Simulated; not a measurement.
YSb:

```
CELL_PARAMETERS angstrom
0.00000 3.09500 3.09500
3.09500 0.00000 3.09500
3.09500 3.09500 0.00000
ATOMIC_POSITIONS crystal
Sb 0.01444 0.99880 0.00174
Y 0.53482 0.46143 0.51612
```

The cell isn't the ideal one: atoms moved at random, drawn with an rms of 0.15 Å.

| Property | Result |
| --- | --- |
| Program | unnamed code |
| Task | relaxation of the atoms |
| Functional | PBE |
| Dispersion | D3(BJ)+ATM |
| Potentials or basis | built-in PAW |
| Cutoff | 600 eV |
| Density cutoff | 2400 eV |
| k mesh | 6 × 6 × 6 |
| Occupations | gaussian, width 0.025 eV |
| Spin | no spin polarisation |
| Hubbard terms | Y d U_eff = 1.0 eV |

At the start: volume 29.65 Å³/atom.

Where does the relaxation end?

Over 4 steps the energy falls by 23.7 meV/atom; space group Fm-3m (No. 225, to 0.05 Å).

The path:
| step | energy change (eV) | largest force (eV/Å) |
| --- | --- | --- |
| 1 | 0.0000 | 0.6898 |
| 2 | -0.0268 | 0.4495 |
| 3 | -0.0473 | 0.0048 |
| 4 | -0.0473 | 0.0049 |

Final structure:
```
Sb Y
1.0
     0.00000    3.09500    3.09500
     3.09500    0.00000    3.09500
     3.09500    3.09500    0.00000
Sb Y
1 1
Direct
  0.02471 0.97998 0.00899
  0.52455 0.48025 0.50888
```

Caveat: the U is typed as a test and isn't derived for this compound; the thresholds are loose for stress.

Time and hardware: the run behind this (2 atoms in its input) took 24 s of wall time on 2 threads of Arm Neoverse V2. The host was shared with other jobs. The program was a development build.
